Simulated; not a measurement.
## Stress against strain in Au

```
CELL_PARAMETERS angstrom
2.90000 0.00000 0.00000
-1.45000 2.51147 0.00000
0.00000 0.00000 4.88000
ATOMIC_POSITIONS crystal
Au 0.33333 0.66667 0.75000
Au 0.66667 0.33333 0.25000
```

Atoms are numbered in the order listed.

The cell is COD entry 1545302, as deposited and not checked against the literature; nothing was relaxed.

Spin–orbit coupling is left out, though it moves levels of the heavy atoms by tenths of an eV or more.

Method: DFT, PBE, all-electron LAPW, scalar-relativistic.

Settings: a Γ-centred 14×14×8 k mesh, Fermi–Dirac smearing of 0.03 eV, basis error target 0.5 meV/atom, no spin polarisation.

The strain is applied along the Cartesian axes of the cell as listed (the other components stay zero). Fractional coordinates are held (clamped ions).

σ is the change of stress from the unstrained cell, whose pressure is 1.98 GPa (positive in compression); in σ tension is positive, so slopes are stress–strain coefficients at that pressure. In a metal the k mesh adds noise.

Only quantities that a quadratic follows smoothly over the whole series are listed; rougher ones are left out.

```tsv
εxx = εyy	σzz (GPa)	σxx (GPa)
-0.0300	-8.75	-12.25
-0.0200	-5.91	-7.36
-0.0100	-2.87	-3.37
0.0000	0.00	0.00
0.0200	4.56	5.61
0.0300	6.46	7.85
```

(1) Fit the series and read off the stiffness at zero strain.

(2) One run, at εxx = εyy = 0.0100, is withheld. Predict its row.

Answers

(1) Least-squares fits y = p0 + p1 x + p2 x² to the rows give σzz (GPa): p1 = 256, p2 = -1200; σxx (GPa): p1 = 331, p2 = -2500. So C13 + C23 = 256 GPa and C11 + C12 = 331 GPa, for these axes.

(2) The fits give 2.31, 3.17; the run gave 2.47, 3.02.

Run times: 7 timed runs behind this (inputs of 2 atoms) took 49 to 69 s of wall time each (median 57 s), on one thread of Intel Xeon Platinum 8375C (Ice Lake) or Intel Xeon Platinum 8488C (Sapphire Rapids), where recorded. Some hosts were shared, so the times are rough. The program was a development build.
